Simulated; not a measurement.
GdMg₃: one input, then a changed one

The cell is COD entry 1523327, as deposited and not checked against the literature; nothing was relaxed.

First run: DFT, PBE, all-electron PAW with datasets made for the crystal, scalar-relativistic.

Command: `dft run input.yaml --threads 1 --pin off --max-ram 6144MiB --backend cpu --events-out ev --progress --plain --runs-dir out` The run took 80 s on 1 thread of Intel(R) Xeon(R) Platinum 8375C CPU @ 2.90GHz (Ice Lake) (shared host), peak memory 1 GiB.

```yaml
crystal:
  lattice:
    - [0.0, 3.655, 3.655]
    - [3.655, 0.0, 3.655]
    - [3.655, 3.655, 0.0]
  atoms:
    - { symbol: Gd, position: [0.0, 0.0, 0.0], spin: 7.0 }
    - { symbol: Mg, position: [0.5, 0.5, 0.5] }
    - { symbol: Mg, position: [0.25, 0.25, 0.25] }
    - { symbol: Mg, position: [0.75, 0.75, 0.75] }
magnetization:
  spin_polarized: true
kpoints:
  mp_grid: { grid: [8, 8, 8] }
  band_path:
    path:
      - [0.0, 0.0, 0.0]
      - [0.5, 0.0, 0.5]
      - [0.625, 0.25, 0.625]
      - [0.375, 0.375, 0.75]
      - [0.0, 0.0, 0.0]
      - [0.5, 0.5, 0.5]
      - [0.5, 0.25, 0.75]
      - [0.5, 0.0, 0.5]
    npoints: 8
scf:
  occupations: { method: fermi_dirac, width: 0.08 }
hamiltonian:
  xc: pbe
  pseudopotentials: { kind: all_electron, datasets: crystal }
output:
  forces: true
  stress: true
  eigenvalues: true
  efg: { contact_densities: true }
```

Result: converged; pressure 0.85 GPa; moment 7.13 μB; 11 SCF iterations.

Where the f shell is localised, expect the real compound to differ from this run without U.

Spin–orbit coupling is left out, though it moves levels of the heavy atoms by tenths of an eV or more.

A second run of a changed input logged this at its end:

```
SCF iter   8: F=—  HF=-323047.821802 eV  |F-HF|=—  |Δ(HF+E_count)|=   1.80e-4  Δρ=3.67e-3 (↑1.69e-3 ↓3.67e-3)  dr2=1.65e-2  dr2_m=4.90e-3  M=7.070 μB ∫|m|=7.191 μB  β_m=0.02  ethr=3.77e-5  ⟨swp⟩=2.0  Hψ=3537  notcnv=0
SCF iter   9: F=—  HF=-323047.821636 eV  |F-HF|=—  |Δ(HF+E_count)|=   1.66e-4  Δρ=3.49e-3 (↑1.66e-3 ↓3.49e-3)  dr2=1.51e-2  dr2_m=4.46e-3  M=7.073 μB ∫|m|=7.193 μB  β_m=0.02  ethr=3.44e-5  ⟨swp⟩=2.0  Hψ=3537  notcnv=0
SCF iter  10: F=—  HF=-323047.821484 eV  |F-HF|=—  |Δ(HF+E_count)|=   1.52e-4  Δρ=3.31e-3 (↑1.63e-3 ↓3.31e-3)  dr2=1.39e-2  dr2_m=4.06e-3  M=7.075 μB ∫|m|=7.195 μB  β_m=0.02  ethr=3.15e-5  ⟨swp⟩=2.0  Hψ=3538  notcnv=0
SCF iter  11: F=—  HF=-323047.821344 eV  |F-HF|=—  |Δ(HF+E_count)|=   1.40e-4  Δρ=3.15e-3 (↑1.61e-3 ↓3.15e-3)  dr2=1.27e-2  dr2_m=3.69e-3  M=7.077 μB ∫|m|=7.197 μB  β_m=0.02  ethr=2.89e-5  ⟨swp⟩=2.0  Hψ=3540  notcnv=0
SCF iter  12: F=—  HF=-323047.821216 eV  |F-HF|=—  |Δ(HF+E_count)|=   1.28e-4  Δρ=2.99e-3 (↑1.59e-3 ↓2.99e-3)  dr2=1.16e-2  dr2_m=3.36e-3  M=7.079 μB ∫|m|=7.199 μB  β_m=0.02  ethr=2.65e-5  ⟨swp⟩=2.0  Hψ=3540  notcnv=0
SCF iter  13: F=—  HF=-323047.821098 eV  |F-HF|=—  |Δ(HF+E_count)|=   1.18e-4  Δρ=2.84e-3 (↑1.56e-3 ↓2.84e-3)  dr2=1.07e-2  dr2_m=3.05e-3  M=7.081 μB ∫|m|=7.201 μB  β_m=0.02  ethr=2.42e-5  ⟨swp⟩=2.0  Hψ=3540  notcnv=0
SCF iter  14: F=—  HF=-323047.820989 eV  |F-HF|=—  |Δ(HF+E_count)|=   1.08e-4  Δρ=2.70e-3 (↑1.54e-3 ↓2.70e-3)  dr2=9.80e-3  dr2_m=2.78e-3  M=7.083 μB ∫|m|=7.202 μB  β_m=0.02  ethr=2.22e-5  ⟨swp⟩=2.0  Hψ=3540  notcnv=0
Error: did not converge after 50 iterations: onsite_residual = 4.95e-2 (threshold 1.00e-7), under the density mixer `anderson`; raise `scf.max_iter`, which need not help a stalled SCF, or adjust the mixing (`scf.mixing`) or, under a smearing, its width (`scf.occupations.width`, in either direction: another width is another result); this SCF holds its density and magnetisation to the symmetry operations that it keeps, and cannot end on a state that breaks one of them: if the state sought breaks one, re-run with `crystal.symmetry.detect: false`, without `crystal.symmetry.time_reversal: true`, on a non-collinear deck whose state breaks time reversal, with `crystal.symmetry.time_reversal: false` beside it (there exact exchange or a DFT+U term alone can polarise the run; a magnetic state wants starting moments), where the deck allows it (that run may end on another state, and need not converge either); this run sums exchange and correlation on more points than the dense box has (`basis.xc_grid`), where a deck that converges on the dense box may not converge: try another level (where the key is left out runs that use forces, runs that use the stress, dielectric runs by a finite field, finite-displacement phonons, runs of phonons.displacement_patterns under a GGA or a meta-GGA, phonons by method: dfpt, dielectric runs by the response, runs on support functions, runs on PAW files under a meta-GGA or a hybrid on one, runs at kind: all_electron or under a hybrid on a GGA, runs under a text's formulas of a gradient, and runs on PAW files that evaluate rPW86 or Becke's exchange or LYP's correlation can take a finer level, which can go by the root key accuracy; a number is taken as typed), or, where it is served, `1`, the dense box, on which forces and the stress change with where the atoms sit on the grid; a lower level also moves a field's Born charges, by the response (dielectric, § Limitations, in the input reference) or by a finite field; under a meta-GGA, try another mixer (`scf.mixing.algorithm: broyden`); mind that the stability of the state on which such a run converges can go unchecked at the default of `scf.lower_state_search`; see `basis.xc_grid`, Limitations; 36 of the iterations were those of the single point that the run made ahead, and this SCF had the rest of `scf.max_iter`
```

**Question.** What was wrong with the input?

**Answer.** Mixing far too weak, by this change (others could give a like log):
```diff
@@ -26,4 +26,6 @@
 scf:
   occupations: { method: fermi_dirac, width: 0.08 }
+  mixing: { algorithm: anderson, beta: 0.005, ndim: 1 }
+  max_iter: 50
 hamiltonian:
   xc: pbe
```
